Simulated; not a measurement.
# Sn: energies, forces and stress near the listed structure

A set of self-consistent runs on Sn under further strains and shifts, swapped elements, other functionals, to map its energy surface near the listed cell.

Method: DFT PBE, scalar-relativistic, plane waves, PAW.

2 further runs of the same task are left out: 1 that didn't finish, 1 set aside as unsound or not needed.

## Step 1: The system as given

It takes space group Fd-3m (No. 227, cubic). The conventional cell has a = 6.491 Å, b = 6.491 Å, c = 6.491 Å, α = 90.00°, β = 90.00°, γ = 90.00°. Around Sn (site symmetry -43m) lie 4 Sn at 2.81 Å.

Coordinates:

```
Sn
1.0
     0.00000    3.24560    3.24560
     3.24560    0.00000    3.24560
     3.24560    3.24560    0.00000
Sn
2
Cartesian
  3.2456 3.2456 3.2456
  4.8684 4.8684 4.8684
```

The structure comes from the Crystallography Open Database.

## Step 2: A change within the space group

Against the listed cell: strain xx, yy, zz, yz, xz, xy = +3.2, +3.2, +3.2, +0.0, +0.0, +0.0 %.

Contents of input.yaml:

```yaml
crystal:
  lattice:
    - [0.0, 3.349491656, 3.349491656]
    - [3.349491656, 0.0, 3.349491656]
    - [3.349491656, 3.349491656, 0.0]
  atoms:
    - { symbol: Sn, position: [0.5, 0.5, 0.5] }
    - { symbol: Sn, position: [0.75, 0.75, 0.75] }
basis:
  ecutwfc: 420
kpoints:
  mp_grid: { grid: [12, 12, 12] }
hamiltonian:
  xc: pbe
scf:
  occupations: { method: gaussian, width: 0.1 }
output:
  forces: true
  stress: true
  eigenvalues: true
  populations: true
```

Started as:

```
> dft run input.yaml --threads 1 --pin off --max-ram 1331MiB --backend cpu --events-out ev --progress --plain --runs-dir out
```

Standard output, cut to the lines that bear on the results:

```text
Warning: RAYON_NUM_THREADS=1 ignored (pool sized by the plan → 1); use --threads N
[...]
Pseudopotentials: kind: paw
Pseudopotential: Sn, paw, valence charge 14, recommended cutoff 420 eV (normal), Sn.paw
Functional definition: PBE
[...]
Crystal: 2 atoms, lattice volume = 75.157 Å³
Basis set: ecut = 420 eV, 1459 PW (Γ), exchange–correlation on 64×64×64 points (8 copies of the dense FFT grid, shifted against one another)
Bands: 18, of which v1, the nominal top of the filled ones, is band 14 counted from 1 (13 counted from 0)
Symmetry: 48 space group operations
Space group: Fd-3m (ITA 227), of the structure as read, at distance tolerance 4.2e-5 Å
k-points: 72 of 1728
[...]
SCF iter   1: F=—  HF=-12048.423096 eV  |F-HF|=—  |Δ(HF+E_count)|=         —  Δρ=8.78e-4  dr2=1.17e-3  ethr=1.77e-3  ⟨swp⟩=5.9  Hψ=6675  notcnv=0
[...]
SCF iter   6: F=-12048.422323 eV  HF=-12048.422323 eV  |F-HF|=1.97e-7  |Δ(HF+E_count)|=   9.24e-7  Δρ=1.08e-5  dr2=8.92e-8  ethr=3.57e-10  ⟨swp⟩=5.4  Hψ=7575  notcnv=0
[...]
SCF converged after 6 iterations
Free energy (F): -12048.422323 eV
[...]
E sigma→0 (E₀):  -12048.421673 eV
Entropy (-TS):   -0.001301 eV (-0.650 meV/atom)
Fermi energy:    6.646332 eV
[...]
--- Forces (eV/Å), atoms counted from 1 ---
  atom   1  Sn     0.00000000    -0.00000000     0.00000000
  atom   2  Sn     0.00000000     0.00000000     0.00000000
[...]
--- Stress (GPa, compression-positive) ---
       -0.663490       0.000000       0.000000
       -0.000000      -0.663490      -0.000000
        0.000000      -0.000000      -0.663490
  P = ⅓ Tr σ = -0.6635 GPa (-6.635 kbar)
--- Band table (eV; the first three rows and the last of 72) ---
  k-point 0: bands = ["-14.8471", "-14.8471", "-14.8471", "-14.7998", "-14.7998", "-14.5601", "-14.5601", "-14.5600", "-14.5600", "-14.5600", "-3.3250", "5.4002", "6.7632", "6.7632", "6.7632", "8.8192", "8.8192", "8.8192"]
[...]
--- Löwdin populations: 2 sites ---
  site symbol       q [e]
     0     Sn     13.9768
     1     Sn     13.9768
  spilling = 0.001659 (of n_electrons = 28.000000)
```

Wall time 16 s (1 thread of an x86-64 CPU, shared host); peak memory 0.38 GiB.

Per atom:

```
atom  Löwdin electrons
 Sn1             13.98
 Sn2             13.98
```

## Step 3: Substitution of an element, cell strained: Sn → Si, first probe

The change: Si takes all sites of Sn, and lengths are scaled by 0.879 as a first guess of the size; strain xx, yy, zz, yz, xz, xy = +0.4, +0.4, +0.4, +0.0, +0.0, +0.0 %.

Contents of input.yaml:

```yaml
crystal:
  lattice:
    - [0.0, 2.8640260158, 2.8640260158]
    - [2.8640260158, 0.0, 2.8640260158]
    - [2.8640260158, 2.8640260158, 0.0]
  atoms:
    - { symbol: Si, position: [0.5, 0.5, 0.5] }
    - { symbol: Si, position: [0.75, 0.75, 0.75] }
basis:
  ecutwfc: 420
kpoints:
  mp_grid: { grid: [6, 6, 6] }
hamiltonian:
  xc: pbe
scf:
  occupations: { method: gaussian, width: 0.1 }
output:
  forces: true
  stress: true
  eigenvalues: true
```

Started as:

```
> dft run input.yaml --threads 1 --pin off --max-ram 1331MiB --backend cpu --events-out ev --progress --plain --runs-dir out
```

Standard output, cut to the lines that bear on the results:

```text
[...]
SCF converged after 6 iterations
Free energy (F): -1271.403608 eV
[...]
E sigma→0 (E₀):  -1271.403608 eV
Fermi energy:    5.131072 eV
[...]
--- Forces (eV/Å), atoms counted from 1 ---
  atom   1  Si     0.00000000    -0.00000000     0.00000000
  atom   2  Si     0.00000000    -0.00000000     0.00000000
[...]
--- Stress (GPa, compression-positive) ---
       -9.045242      -0.000000       0.000000
       -0.000000      -9.045242       0.000000
        0.000000       0.000000      -9.045242
  P = ⅓ Tr σ = -9.0452 GPa (-90.452 kbar)
--- Band table (eV; the first three rows and the last of 16) ---
  k-point 0: bands = ["-6.2632", "4.6733", "4.6733", "4.6733", "6.3036", "7.1518", "7.1518", "7.1518"]
[...]
```

Run time: 2.6 s. Hardware: 1 thread of an x86-64 CPU, shared host; peak memory 0.29 GiB.

## Step 4: Substitution of an element, cell strained: Sn → Si

input.yaml: that of step 3 with these lines changed.

```diff
@@ -11,3 +11,3 @@
 kpoints:
-  mp_grid: { grid: [6, 6, 6] }
+  mp_grid: { grid: [8, 8, 8] }
 hamiltonian:
@@ -15,3 +15,3 @@
 scf:
-  occupations: { method: gaussian, width: 0.1 }
+  occupations: { method: gaussian, width: 0.02 }
 output:
@@ -20 +20,2 @@
   eigenvalues: true
+  populations: true
```

Started as:

```
> dft run input.yaml --threads 1 --pin off --max-ram 1331MiB --backend cpu --events-out ev --progress --plain --runs-dir out
```

Standard output, cut to the lines that bear on the results:

```text
Warning: RAYON_NUM_THREADS=1 ignored (pool sized by the plan → 1); use --threads N
[...]
[... 1 set-up line as earlier in the session ...]
Pseudopotential: Si, paw, valence charge 4, recommended cutoff 420 eV (normal), Si.paw
[... 1 set-up line as earlier in the session ...]
[...]
Crystal: 2 atoms, lattice volume = 46.985 Å³
Basis set: ecut = 420 eV, 941 PW (Γ), exchange–correlation on 60×60×60 points (8 copies of the dense FFT grid, shifted against one another)
Bands: 8, of which v1, the nominal top of the filled ones, is band 4 counted from 1 (3 counted from 0)
[... 1 set-up line as earlier in the session ...]
Space group: Fd-3m (ITA 227), of the structure as read, at distance tolerance 3.6e-5 Å
k-points: 29 of 512
[...]
SCF iter   1: F=—  HF=-1271.422435 eV  |F-HF|=—  |Δ(HF+E_count)|=         —  Δρ=2.11e-3  dr2=2.50e-3  ethr=1.77e-3  ⟨swp⟩=6.3  Hψ=2093  notcnv=0
[...]
SCF iter   6: F=-1271.422443 eV  HF=-1271.422443 eV  |F-HF|=2.27e-12  |Δ(HF+E_count)|=   4.26e-9  Δρ=1.28e-7  dr2=4.64e-12  ethr=3.94e-11  ⟨swp⟩=1.8  Hψ=728  notcnv=0
[...]
SCF converged after 6 iterations
Free energy (F): -1271.422443 eV
[...]
E sigma→0 (E₀):  -1271.422443 eV
Fermi energy:    5.087526 eV
[...]
--- Forces (eV/Å), atoms counted from 1 ---
  atom   1  Si    -0.00000000     0.00000000    -0.00000000
  atom   2  Si    -0.00000000     0.00000000     0.00000000
[...]
--- Stress (GPa, compression-positive) ---
       -9.042006       0.000000      -0.000000
       -0.000000      -9.042006       0.000000
        0.000000      -0.000000      -9.042006
  P = ⅓ Tr σ = -9.0420 GPa (-90.420 kbar)
--- Band table (eV; the first three rows and the last of 29) ---
  k-point 0: bands = ["-6.2683", "4.6673", "4.6673", "4.6673", "6.2972", "7.1481", "7.1481", "7.1481"]
[...]
--- Löwdin populations: 2 sites ---
  site symbol       q [e]
     0     Si      3.9662
     1     Si      3.9662
  spilling = 0.008444 (of n_electrons = 8.000000)
```

It took 4 s on 1 thread of an x86-64 CPU, shared host; peak memory 0.31 GiB.

Site by site:

```
atom  Löwdin electrons
 Si1              3.97
 Si2              3.97
```

## Step 5: Another functional, on a distorted cell: LDA

The change: strain xx, yy, zz, yz, xz, xy = +1.6, +1.6, +1.6, +0.0, +0.0, +0.0 %.

Contents of input.yaml:

```yaml
crystal:
  lattice:
    - [0.0, 3.297497144, 3.297497144]
    - [3.297497144, 0.0, 3.297497144]
    - [3.297497144, 3.297497144, 0.0]
  atoms:
    - { symbol: Sn, position: [0.5, 0.5, 0.5] }
    - { symbol: Sn, position: [0.75, 0.75, 0.75] }
basis:
  ecutwfc: 420
kpoints:
  mp_grid: { grid: [12, 12, 12] }
hamiltonian:
  xc: lda
scf:
  occupations: { method: gaussian, width: 0.1 }
output:
  forces: true
  stress: true
  eigenvalues: true
  write_density: true
  write_potential: true
  elf: true
  volumetric_format: npy
```

Started as:

```
> dft run input.yaml --threads 1 --pin off --max-ram 1331MiB --backend cpu --events-out ev --progress --plain --runs-dir out
```

Standard output, cut to the lines that bear on the results:

```text
Warning: RAYON_NUM_THREADS=1 ignored (pool sized by the plan → 1); use --threads N
[...]
[... 2 set-up lines as earlier in the session ...]
Functional definition: SPW92
[...]
Crystal: 2 atoms, lattice volume = 71.711 Å³
Basis set: ecut = 420 eV, 1411 PW (Γ)
Bands: 18, of which v1, the nominal top of the filled ones, is band 14 counted from 1 (13 counted from 0)
[... 2 set-up lines as earlier in the session ...]
k-points: 72 of 1728
[...]
SCF iter   1: F=—  HF=-11759.006885 eV  |F-HF|=—  |Δ(HF+E_count)|=         —  Δρ=5.97e-3  dr2=1.21e-2  ethr=1.77e-3  ⟨swp⟩=5.9  Hψ=6925  notcnv=0
[...]
SCF iter   7: F=-11759.001981 eV  HF=-11759.001981 eV  |F-HF|=9.28e-11  |Δ(HF+E_count)|=   4.91e-8  Δρ=1.46e-6  dr2=7.75e-10  ethr=3.57e-10  ⟨swp⟩=10.5  Hψ=9583  notcnv=0
[...]
SCF converged after 7 iterations
Free energy (F): -11759.001981 eV
[...]
E sigma→0 (E₀):  -11759.001349 eV
Entropy (-TS):   -0.001264 eV (-0.632 meV/atom)
Fermi energy:    6.854681 eV
[...]
--- Forces (eV/Å), atoms counted from 1 ---
  atom   1  Sn    -0.00000000     0.00000000     0.00000000
  atom   2  Sn    -0.00000000     0.00000000     0.00000000
[...]
--- Stress (GPa, compression-positive) ---
       -2.171475       0.000000       0.000000
        0.000000      -2.171475       0.000000
        0.000000       0.000000      -2.171475
  P = ⅓ Tr σ = -2.1715 GPa (-21.715 kbar)
--- Band table (eV; the first three rows and the last of 72) ---
  k-point 0: bands = ["-14.6157", "-14.6157", "-14.6157", "-14.5606", "-14.5606", "-14.2866", "-14.2866", "-14.2866", "-14.2819", "-14.2819", "-3.4540", "5.7174", "6.9867", "6.9867", "6.9867", "9.0408", "9.0408", "9.0408"]
[...]
```

Run time: 17 s. Hardware: 1 thread of an x86-64 CPU, shared host; peak memory 0.36 GiB.

The maps below are laid out on this run's own conventional cell (a, b, c = 6.595, 6.595, 6.595 Å).

Density in a lattice plane of the grid's cell (edges 6.59 and 6.59 Å, at 0.000 of the third edge), which holds Sn.

Values in e/Å³, 12 rows by 12 columns:
```
 0.01  0.02  0.04  0.09  0.27  1.45  4.35  1.46  0.27  0.09  0.04  0.02
 0.03  0.04  0.05  0.09  0.15  0.27  0.39  0.27  0.15  0.09  0.05  0.04
 0.09  0.09  0.09  0.09  0.09  0.09  0.09  0.09  0.09  0.09  0.09  0.09
 0.39  0.27  0.15  0.09  0.05  0.04  0.03  0.04  0.05  0.09  0.15  0.27
 4.36  1.45  0.27  0.09  0.04  0.02  0.01  0.02  0.04  0.09  0.27  1.46
16.59  4.36  0.39  0.09  0.03  0.01  0.01  0.01  0.03  0.09  0.39  4.35
 4.35  1.46  0.27  0.09  0.04  0.02  0.01  0.02  0.04  0.09  0.27  1.45
 0.39  0.27  0.15  0.09  0.05  0.04  0.03  0.04  0.05  0.09  0.15  0.27
 0.09  0.09  0.09  0.09  0.09  0.09  0.09  0.09  0.09  0.09  0.09  0.09
 0.03  0.04  0.05  0.09  0.15  0.27  0.39  0.27  0.15  0.09  0.05  0.04
 0.01  0.02  0.04  0.09  0.27  1.46  4.36  1.45  0.27  0.09  0.04  0.02
 0.01  0.01  0.03  0.09  0.39  4.35 16.59  4.36  0.39  0.09  0.03  0.01
```
Columns run along the first of these edges and rows up along the second, over one cell in 12 and 12 even steps from the bottom left corner. Atoms in the plane (fractional): Sn at (0.00, 0.50), Sn at (0.50, 0.00).

ELF in the same plane.

Values, 12 rows by 12 columns:
```
0.02 0.04 0.12 0.35 0.39 0.28 0.11 0.28 0.39 0.35 0.12 0.04
0.09 0.12 0.21 0.35 0.48 0.39 0.34 0.39 0.48 0.35 0.21 0.12
0.33 0.35 0.35 0.34 0.35 0.35 0.33 0.35 0.35 0.34 0.35 0.35
0.34 0.39 0.48 0.35 0.21 0.12 0.09 0.12 0.21 0.35 0.48 0.39
0.11 0.27 0.39 0.35 0.12 0.04 0.02 0.04 0.12 0.35 0.39 0.28
0.00 0.11 0.34 0.33 0.09 0.02 0.01 0.02 0.09 0.33 0.34 0.11
0.11 0.28 0.39 0.35 0.12 0.04 0.02 0.04 0.12 0.35 0.39 0.28
0.34 0.39 0.48 0.35 0.21 0.12 0.09 0.12 0.21 0.35 0.48 0.39
0.33 0.35 0.35 0.34 0.35 0.35 0.33 0.35 0.35 0.34 0.35 0.35
0.09 0.12 0.21 0.35 0.48 0.39 0.34 0.39 0.48 0.35 0.21 0.12
0.02 0.04 0.12 0.35 0.39 0.28 0.11 0.27 0.39 0.35 0.12 0.04
0.01 0.02 0.09 0.33 0.34 0.11 0.00 0.11 0.34 0.33 0.09 0.02
```
Columns run along the first of these edges and rows up along the second, over one cell in 12 and 12 even steps from the bottom left corner. Atoms in the plane (fractional): Sn at (0.00, 0.50), Sn at (0.50, 0.00).

Both are smooth fields of the valence electrons: close to the nuclei they are not physical.

Maxima of ELF outside the ion cores: 0.64 on the Sn–Sn line, 1.4 Å from Sn.

## Step 6: Summary of results

```
step                                                case  energy (meV/atom)  pressure (GPa)  largest force (eV/Å)  gap on the mesh (eV)
   2                     a change within the space group               +0.0            -0.7                  0.00                  0.00
   4  substitution of an element, cell strained: Sn → Si                n/a            -9.0                  0.00                  0.84
   5        another functional, on a distorted cell: LDA                n/a            -2.2                  0.00                  0.00
```

Energies are counted from step 2, with the smearing taken to zero. Other atoms or functionals have another zero of energy (n/a). A gap of 0.00 means none on the mesh at this level.

**Reading.** 

These are semilocal Kohn-Sham gaps, which aren't the measured quantity. Such gaps usually fall short of the measured ones.
